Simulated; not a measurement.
A plane-wave DFT run (scalar-relativistic PAW potentials unless the input names others): input and command.

```yaml
crystal:
  lattice:
    - [6.2243573178, 0.0, 0.0]
    - [0.0, 6.2243573178, 0.0]
    - [0.0, 0.0, 6.2243573178]
  atoms:
    - { symbol: Cs, position: [0.0, 0.0, 0.0] }
    - { symbol: Sn, position: [0.5, 0.5, 0.5] }
    - { symbol: I, position: [0.0, 0.5, 0.5] }
    - { symbol: I, position: [0.5, 0.0, 0.5] }
    - { symbol: I, position: [0.5, 0.5, 0.0] }
basis:
  ecutwfc: 500
kpoints:
  mp_grid: { grid: [6, 6, 6], kspacing: 0.3 }
hamiltonian:
  xc: r2scan
scf:
  occupations: { method: gaussian, width: 0.02 }
  max_iter: 60
output:
  forces: true
  eigenvalues: true
  stress: true
```

```bash
dft run input.yaml --threads 2 --pin off --max-ram 5120MiB --backend cpu --events-out ev --progress --plain --runs-dir out
```

Task: What is wrong with this input?

Result: The program refuses it, because of a mesh typed together with a spacing (kpoints.mp_grid.kspacing: not typed → 0.3). Without that key it is accepted.

Abridged log:
```
Error: invalid value for `kpoints.mp_grid.kspacing`: mutually exclusive with `grid` — set one or the other
```